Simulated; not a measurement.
# MgSe (P6_3mc): further runs

The runs below take MgSe through single point, equation of state, with LDA.

Program: an electronic-structure code. These are calculated values, not measurements. Logs are shortened: lines on timing, memory, paths and dates and some standing lists are left out, and cuts for length are marked.

**1. The structure**

Symmetry: P6_3mc, No. 186, hexagonal system. Conventional cell: a = 4.221 Å, b = 4.221 Å, c = 6.817 Å, α = 90.00°, β = 90.00°, γ = 120.00°. Around Se (site symmetry 3m) lie 4 Mg at 2.57 to 2.58 Å. Mg (site symmetry 3m) is surrounded by 4 Se at 2.57 to 2.58 Å.

The cell comes from a database or a generator and needn't be the stable form of this composition.

**2. Single point, LDA, 24.72 Å³/atom (volume scaled by 0.94)**

Input file input.yaml:

```yaml
crystal:
  lattice:
    - [4.1352906405, 0.0, 0.0]
    - [-2.0676453203, 3.5812667468, 0.0]
    - [0.0, 0.0, 6.6775620933]
  atoms:
    - { symbol: Se, position: [0.3333333333, 0.6666666667, 0.37668776] }
    - { symbol: Se, position: [0.6666666667, 0.3333333333, 0.87668776] }
    - { symbol: Mg, position: [0.3333333333, 0.6666666667, 0.99831224] }
    - { symbol: Mg, position: [0.6666666667, 0.3333333333, 0.49831224] }
kpoints:
  mp_grid: { grid: [7, 7, 4] }
scf:
  occupations: { method: fermi_dirac, width: 0.05 }
hamiltonian:
  xc: lda
  pseudopotentials: { kind: all_electron, lapw: { basis_error: 0.002 } }
output:
  forces: true
  stress: true
  eigenvalues: true
```

Potentials or basis: all-electron LAPW, scalar-relativistic.

On the command line:

```
dft run input.yaml --threads 2 --pin off --max-ram 6144MiB --backend cpu --events-out ev --progress --plain --runs-dir out
```

The log of the run:

```text
Warning: RAYON_NUM_THREADS=2 ignored (pool sized by the plan → 2); use --threads N
LAPW: plane waves up to 7.548 Å⁻¹, error target 2.0e-3 eV per atom; small_component_spin mean_spin; Mg in spheres of 1.195 Å, 10 of its electrons in bands, Dirac shells []; Se in spheres of 1.327 Å, 24 of its electrons in bands, Dirac shells [] (how accurate: hamiltonian.pseudopotentials.lapw.basis_error, Limitations)
Engine: dft, aarch64-unknown-linux-gnu
Pseudopotentials: kind: all_electron
Pseudopotential: Se, LAPW, valence charge 24, lapw/all_electron/scalar/gaussian/Se, Koelling and Harmon's equation, gaussian nucleus
Pseudopotential: Mg, LAPW, valence charge 10, lapw/all_electron/scalar/gaussian/Mg, Koelling and Harmon's equation, gaussian nucleus
Functional definition: SPW92
  exchange = slater_x
  correlation = pw_c
Crystal: 4 atoms, lattice volume = 98.892 Å³
Basis set: ecut = 217.06804853587707 eV, 701 PW (Γ), exchange–correlation at level 2
Bands: 41, of which v1, the nominal top of the filled ones, is band 34 counted from 1 (33 counted from 0)
Symmetry: 12 space group operations
Space group: P63mc (ITA 186), of the structure as read, at distance tolerance 4.6e-5 Å
k-points: 24 of 196 (time reversal used)
Non-local potential: Se, projectors of the file, none
Non-local potential: Mg, projectors of the file, none
Initial density: superposition of atomic densities (chi_scale 0.1, normalization cell, long waves kept (reshape's long-wave potential 0.00 eV rms))
Initial wavefunctions: plane waves of lowest kinetic energy (no species holds an atomic orbital)
Functional: x = slater, c = lda
iter 1 solved again at ethr=3.01e-3 eV; its pass at ethr=1.00e-1 eV (dr2=2.05e0 eV) is discarded
SCF iter   1: F=—  HF=-142944.135080 eV  |F-HF|=—  |Δ(HF+E_count)|=         —  Δρ=3.27e-2  dr2=2.05e0  ethr=3.01e-3  ⟨swp⟩=2.0  Hψ=6355  notcnv=0
preconditioner: auto → Resta (q_TF=auto, 2.563 Å⁻¹)  ε∞=2.8  [insulator: Δε(μ)=3.306 eV  Ē_g=11.058 eV  σ=0.050 eV  W_gap=1.00  n_scr=22 (ndim 8)  ℏωp=14.9 eV  f_vac=0.076  D(μ)=0.00/eV (n_scr^D=0)  ε∞_Penn≈2.8]
SCF iter   2: F=—  HF=-142943.477375 eV  |F-HF|=—  |Δ(HF+E_count)|=   6.58e-1  Δρ=1.56e-2  dr2=4.52e-1  ethr=3.01e-3  ⟨swp⟩=2.0  Hψ=3000  notcnv=0
SCF iter   3: F=—  HF=-142943.380516 eV  |F-HF|=—  |Δ(HF+E_count)|=   9.69e-2  Δρ=5.57e-3  dr2=5.93e-2  ethr=6.65e-4  ⟨swp⟩=2.1  Hψ=2997  notcnv=0
iter 4 solved again at ethr=1.26e-6 eV; its pass at ethr=8.72e-5 eV (dr2=8.54e-4 eV) is discarded
SCF iter   4: F=—  HF=-142943.376168 eV  |F-HF|=—  |Δ(HF+E_count)|=         —  Δρ=9.98e-4  dr2=8.53e-4  ethr=1.26e-6  ⟨swp⟩=2.0  Hψ=4852  notcnv=0
the basis was enlarged: its passes take 44.8 KiB over the memory plan, 2 of 2 planned eigensolver slots
SCF iter   5: F=—  HF=-142943.372017 eV  |F-HF|=—  |Δ(HF+E_count)|=   4.15e-3  Δρ=3.62e-4  dr2=1.36e-4  ethr=1.26e-6  ⟨swp⟩=2.0  Hψ=2832  notcnv=0
SCF iter   6: F=—  HF=-142943.372101 eV  |F-HF|=—  |Δ(HF+E_count)|=   8.46e-5  Δρ=1.06e-4  dr2=1.59e-5  ethr=2.00e-7  ⟨swp⟩=3.0  Hψ=2877  notcnv=0
SCF iter   7: F=—  HF=-142943.372112 eV  |F-HF|=—  |Δ(HF+E_count)|=   1.07e-5  Δρ=3.66e-5  dr2=2.51e-6  ethr=2.33e-8  ⟨swp⟩=3.0  Hψ=2879  notcnv=0
SCF iter   8: F=-142943.372113 eV  HF=-142943.372113 eV  |F-HF|=1.10e-8  |Δ(HF+E_count)|=   1.58e-6  Δρ=4.93e-6  dr2=2.85e-8  ethr=3.69e-9  ⟨swp⟩=3.0  Hψ=2929  notcnv=0
SCF 1 converged in 8 iterations: F = -142943.372113 eV  dr2 = 2.85e-8
SCF converged after 8 iterations
Free energy (F): -142943.372113 eV
Harris-Foulkes:  -142943.372113 eV  (|F-HF|=1.10e-8)
Internal energy: -142943.372113 eV  (E = F + TS)
E sigma→0 (E₀):  -142943.372113 eV
Fermi energy:    6.108277 eV
--- Per-component energies (eV) ---
  E_band       = -4003.514437
  E_kinetic    = 146029.794284
  E_xc         = -5469.793436
  E_electrostatic = -283503.372962  (all electrons and nuclei)
  E_smearing   = -0.000000  (= −TS)
  E_closure    = 0.000000  (closes the sum)
  E_atoms      = -142926.560088  (free atoms, spherical and without spin; not in F)
  Σ components = -142943.372113   (vs F -142943.372113, Δ=0.00e0)
  Basis errors (estimates in eV, not in F): energy 8.6e-4 per atom: plane waves 8.0e-4 (4.8e-4 summed), levels above the bands 5.9e-52, relativity 2.3e-9, radial functions 6.0e-5, core shells 2.9e-11; eigenvalues (radial functions only) 2.9e-6; not estimated: angular momenta, meshes, grids; target (lapw.basis_error) 2.0e-3; muffin-tin radii Mg 1.195 Å, Se 1.327 Å
--- Forces (eV/Å), atoms counted from 1 ---
  atom   1  Se    -0.00000000    -0.00000000     0.01467042
  atom   2  Se     0.00000000     0.00000000     0.01467042
  atom   3  Mg     0.00000000     0.00000000    -0.01468468
  atom   4  Mg    -0.00000000    -0.00000000    -0.01468468
  max |Σ_I F_I| component: 2.85e-5 eV/Å
--- Stress (GPa, compression-positive) ---
        1.296564       0.000000      -0.000000
        0.000000       1.296564       0.000000
       -0.000000       0.000000       1.231498
  P = ⅓ Tr σ = 1.2749 GPa (12.749 kbar)
--- Band table (eV; the first three rows and the last of 24) ---
  k-point 0: bands = ["-200.2087", "-200.2087", "-140.2465", "-140.2465", "-140.2465", "-140.2465", "-140.2461", "-140.2461", "-68.8442", "-68.8442", "-41.0160", "-41.0160", "-41.0159", "-41.0159", "-41.0157", "-41.0152", "-41.0102", "-41.0102", "-41.0101", "-41.0101", "-36.2673", "-36.2647", "-36.2641", "-36.2641", "-36.2637", "-36.2637", "-7.2099", "-6.5410", "1.2120", "4.2070", "4.2070", "4.6795", "4.6795", "4.7443", "7.4105", "8.6535", "11.5486", "11.5486", "12.1452", "12.6373", "12.6373"]
  k-point 1: bands = ["-200.2087", "-200.2087", "-140.2465", "-140.2465", "-140.2465", "-140.2465", "-140.2461", "-140.2461", "-68.8442", "-68.8442", "-41.0160", "-41.0160", "-41.0159", "-41.0159", "-41.0156", "-41.0152", "-41.0102", "-41.0102", "-41.0101", "-41.0101", "-36.2669", "-36.2651", "-36.2641", "-36.2641", "-36.2637", "-36.2637", "-7.1236", "-6.6530", "1.5786", "3.8792", "4.2715", "4.2715", "4.6053", "4.6053", "8.2270", "8.8021", "11.5325", "11.5325", "11.7638", "12.2559", "12.2559"]
  k-point 2: bands = ["-200.2087", "-200.2087", "-140.2465", "-140.2465", "-140.2465", "-140.2465", "-140.2461", "-140.2461", "-68.8442", "-68.8442", "-41.0160", "-41.0160", "-41.0160", "-41.0160", "-41.0154", "-41.0154", "-41.0101", "-41.0101", "-41.0101", "-41.0101", "-36.2660", "-36.2660", "-36.2639", "-36.2639", "-36.2639", "-36.2639", "-6.9009", "-6.9009", "2.5638", "2.5638", "4.4335", "4.4335", "4.4335", "4.4335", "8.9615", "8.9615", "11.7396", "11.7396", "11.7396", "11.7396", "11.7952"]
  k-point 23: bands = ["-200.2087", "-200.2087", "-140.2465", "-140.2465", "-140.2465", "-140.2465", "-140.2461", "-140.2461", "-68.8442", "-68.8442", "-41.0157", "-41.0157", "-41.0156", "-41.0156", "-41.0153", "-41.0153", "-41.0102", "-41.0102", "-41.0101", "-41.0101", "-36.2664", "-36.2664", "-36.2650", "-36.2650", "-36.2648", "-36.2648", "-6.4224", "-6.4224", "1.6341", "1.6341", "2.7424", "2.7424", "4.1126", "4.1126", "9.6236", "9.6236", "10.8194", "10.8194", "12.4780", "12.4780", "13.1853"]
```

Wall time 18 s (2 threads of Arm Neoverse V1, shared host); peak memory 0.34 GiB.

What came out:

```yaml
Free_energy: -142943.3721 eV
Pressure: 1.3 GPa
Largest_force: 0.015 eV/Å
Band_gap_on_the_k_mesh: 2.67 eV, direct
```

**3. Single point, LDA, 25.25 Å³/atom (volume scaled by 0.96)**

input.yaml, as its differences from that of step 2:

```diff
@@ -2,5 +2,5 @@
   lattice:
-    - [4.1352906405, 0.0, 0.0]
-    - [-2.0676453203, 3.5812667468, 0.0]
-    - [0.0, 0.0, 6.6775620933]
+    - [4.1644133651, 0.0, 0.0]
+    - [-2.0822066826, 3.6064877661, 0.0]
+    - [0.0, 0.0, 6.7245887279]
   atoms:
```

Potentials or basis: all-electron LAPW, scalar-relativistic.

On the command line:

```
dft run input.yaml --threads 2 --pin off --max-ram 6144MiB --backend cpu --events-out ev --progress --plain --runs-dir out
```

Run time: 17 s. Hardware: 2 threads of Arm Neoverse V1, shared host; peak memory 0.34 GiB.

Results (log left out):

```yaml
Free_energy: -142943.3812 eV
Pressure: 0.1 GPa
Largest_force: 0.012 eV/Å
Band_gap_on_the_k_mesh: 2.57 eV, direct
```

**4. Single point, LDA, 25.78 Å³/atom (volume scaled by 0.98)**

input.yaml, as its differences from that of step 3:

```diff
@@ -2,5 +2,5 @@
   lattice:
-    - [4.1644133651, 0.0, 0.0]
-    - [-2.0822066826, 3.6064877661, 0.0]
-    - [0.0, 0.0, 6.7245887279]
+    - [4.1931343649, 0.0, 0.0]
+    - [-2.0965671825, 3.6313608815, 0.0]
+    - [0.0, 0.0, 6.7709666674]
   atoms:
```

On the command line:

```
dft run input.yaml --threads 2 --pin off --max-ram 6144MiB --backend cpu --events-out ev --progress --plain --runs-dir out
```

It took 17 s on 2 threads of Arm Neoverse V1, shared host; peak memory 0.34 GiB.

It converged, with:

* Free energy: -142943.3762 eV
* Pressure: -0.9 GPa
* Largest force: 0.010 eV/Å
* Band gap on the k mesh: 2.48 eV, direct

**5. Single point, LDA, 26.30 Å³/atom**

input.yaml, as its differences from that of step 4:

```diff
@@ -2,5 +2,5 @@
   lattice:
-    - [4.1931343649, 0.0, 0.0]
-    - [-2.0965671825, 3.6313608815, 0.0]
-    - [0.0, 0.0, 6.7709666674]
+    - [4.2214672133, 0.0, 0.0]
+    - [-2.1107336067, 3.655897848, 0.0]
+    - [0.0, 0.0, 6.81671783]
   atoms:
```

On the command line:

```
dft run input.yaml --threads 2 --pin off --max-ram 6144MiB --backend cpu --events-out ev --progress --plain --runs-dir out
```

It took 17 s on 2 threads of Arm Neoverse V1, shared host; peak memory 0.34 GiB.

Results (log left out):

* Free energy: -142943.3586 eV
* Pressure: -1.8 GPa
* Largest force: 0.008 eV/Å
* Band gap on the k mesh: 2.39 eV, direct

**6. Single point, LDA, 26.83 Å³/atom (volume scaled by 1.02)**

input.yaml, as its differences from that of step 5:

```diff
@@ -2,5 +2,5 @@
   lattice:
-    - [4.2214672133, 0.0, 0.0]
-    - [-2.1107336067, 3.655897848, 0.0]
-    - [0.0, 0.0, 6.81671783]
+    - [4.2494247646, 0.0, 0.0]
+    - [-2.1247123823, 3.6801097976, 0.0]
+    - [0.0, 0.0, 6.8618629723]
   atoms:
```

Potentials or basis: all-electron LAPW, scalar-relativistic.

On the command line:

```
dft run input.yaml --threads 2 --pin off --max-ram 6144MiB --backend cpu --events-out ev --progress --plain --runs-dir out
```

Wall time 17 s (2 threads of Arm Neoverse V1, shared host); peak memory 0.34 GiB.

Results (log left out):

```yaml
Free_energy: -142943.3295 eV
Pressure: -2.6 GPa
Largest_force: 0.006 eV/Å
Band_gap_on_the_k_mesh: 2.31 eV, direct
```

**7. Single point, LDA, 27.35 Å³/atom (volume scaled by 1.04)**

input.yaml, as its differences from that of step 6:

```diff
@@ -2,5 +2,5 @@
   lattice:
-    - [4.2494247646, 0.0, 0.0]
-    - [-2.1247123823, 3.6801097976, 0.0]
-    - [0.0, 0.0, 6.8618629723]
+    - [4.2770192051, 0.0, 0.0]
+    - [-2.1385096026, 3.7040072841, 0.0]
+    - [0.0, 0.0, 6.9064217727]
   atoms:
```

On the command line:

```
dft run input.yaml --threads 2 --pin off --max-ram 6144MiB --backend cpu --events-out ev --progress --plain --runs-dir out
```

Run time: 17 s. Hardware: 2 threads of Arm Neoverse V1, shared host; peak memory 0.34 GiB.

It converged, with:

```
Free energy            : -142943.2902 eV
Pressure               : -3.3 GPa
Largest force          : 0.004 eV/Å
Band gap on the k mesh : 2.23 eV, direct
```

**8. Single point, LDA, 27.88 Å³/atom (volume scaled by 1.06)**

input.yaml, as its differences from that of step 7:

```diff
@@ -2,5 +2,5 @@
   lattice:
-    - [4.2770192051, 0.0, 0.0]
-    - [-2.1385096026, 3.7040072841, 0.0]
-    - [0.0, 0.0, 6.9064217727]
+    - [4.3042621001, 0.0, 0.0]
+    - [-2.1521310501, 3.7276003233, 0.0]
+    - [0.0, 0.0, 6.9504129063]
   atoms:
```

On the command line:

```
dft run input.yaml --threads 2 --pin off --max-ram 6144MiB --backend cpu --events-out ev --progress --plain --runs-dir out
```

Wall time 17 s (2 threads of Arm Neoverse V1, shared host); peak memory 0.34 GiB.

Results (log left out):

| Property | Result |
| --- | --- |
| Free energy | -142943.2418 eV |
| Pressure | -4.0 GPa |
| Band gap on the k mesh | 2.15 eV, direct |

**9. Equation of state, LDA**

Potentials or basis: all-electron LAPW, scalar-relativistic.

No new run: the results of the series are fitted here.

Results:

* Equilibrium volume: 25.32 Å³/atom
* Bulk modulus at fixed shape and positions: 51 GPa
* Pressure derivative of the bulk modulus: 4.1

Energy against volume, from the lowest point:
```csv
volume (Å³/atom),energy (meV/atom)
24.723,2.27
25.249,0.00
25.775,1.25
26.301,5.66
26.827,12.91
27.353,22.73
27.879,34.85
```

Caveat: the cell was scaled at fixed shape and fractional positions, which overstates the stiffness of a crystal with free parameters, most of all of layers and chains.
